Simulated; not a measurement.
# LiH₂N: gradients before and after relaxing the atoms

Start: a structure deposited in the COD.

Space group I-4 (No. 82); a = 5.0370, c = 10.2800 Å.

```
site  Wyckoff  site symmetry       x       y       z
 Li1       2a           -4..  0.0000  0.0000  0.0000
 Li2       2c           -4..  0.0000  0.5000  0.2500
 Li3       4f            2..  0.0000  0.5000  0.0042
  H5       8g              1  0.3890  0.3620  0.1200
  H9       8g              1  0.2350  0.1130  0.1860
   N       8g              1  0.2284  0.2452  0.1148
```

One atom of each set is listed; the run and its k-mesh use a cell of 16 atoms with edges of 6.25, 6.25, 6.25 Å.

Level of theory: DFT, PBE, plane waves and PAW, scalar-relativistic, 420 eV cutoff, Γ-centred 8×8×8 k-points, Fermi–Dirac smearing 0.02 eV.

The largest force at the start is 2.1 eV/Å. Relaxing the ions at fixed cell moves them by 0.154 Å at most (atom 6, H) and 0.088 Å rms. End positions:

Li1 (0.0000, 0.0000, 0.0000)
Li2 (0.0000, 0.5000, 0.2500)
Li3 (0.0000, 0.5000, 0.0052)
H5 (0.4085, 0.3397, 0.1239)
H9 (0.2293, 0.1185, 0.1930)
N (0.2283, 0.2465, 0.1151)

```csv
site,moved (Å),first shell before,first shell after,V_zz before (10²¹ V/m²),η before
Li1,0.000,4 N at 2.06 Å,4 N at 2.06 Å,0.18,0.00
Li2,0.000,4 N at 2.21 Å,4 N at 2.21 Å,-0.098,0.00
Li3,0.010,4 N at 2.06–2.21 Å,4 N at 2.06–2.22 Å,0.12,0.98
H5,0.154,1 N at 1.00 Å,1 N at 1.03 Å,4.37,0.09
H9,0.082,1 N at 0.99 Å,1 N at 1.03 Å,4.58,0.09
N,0.007,"2 H at 0.99–1.00 Å, 4 Li at 2.06–2.21 Å","2 H at 1.03 Å, 4 Li at 2.06–2.22 Å",6.72,0.90
```

**Question.** What are V_zz and η after the relaxation?

**Answer.** 

```
site  V_zz after  η after  change of V_zz
 Li1        0.16     0.00           -0.02
 Li2       -0.11     0.00           -0.01
 Li3        0.11     0.81           -0.01
  H5        3.73     0.10           -0.64
  H9        3.64     0.11           -0.94
   N       -6.98     0.86               –
```

The largest change of V_zz along a kept axis is on H9, from 4.58 to 3.64. The whole tensor moves most on N, by 1.90 along its most changed direction. In per cent, |V_zz| changes by -20 to -15 on H (all sites that start above 0.5, bar those whose gradient vanishes or changes sign or whose main axis turns by over 40°). Where |V_zz| stays above 0.1 and the axes keep their order, η moves most on Li3, from 0.98 to 0.81. On N the largest principal value lies along another axis in the second run, so the two V_zz can't be compared directly. The bonds to hydrogen get longer (H–N from 1.00 to 1.03 Å), and the gradient at hydrogen falls steeply with it.

With these PAW files V_zz is typically within 2 to 3 % of all-electron values, but misses above 10 % occur on Li.
Before: At this cell the principal stresses reach 5 GPa in size with PBE, which can matter for small gradients.

Of two timed runs behind this (inputs of 16 atoms), the shorter took 19 s of wall time and the longer 55 s, on one thread of Intel Xeon 6975P-C (Granite Rapids). Launch command: `dft run input.yaml --threads 1 --pin off --max-ram 2560MiB --backend cpu --events-out ev --progress --plain --runs-dir out`. The hosts were shared, and the program was a development build.
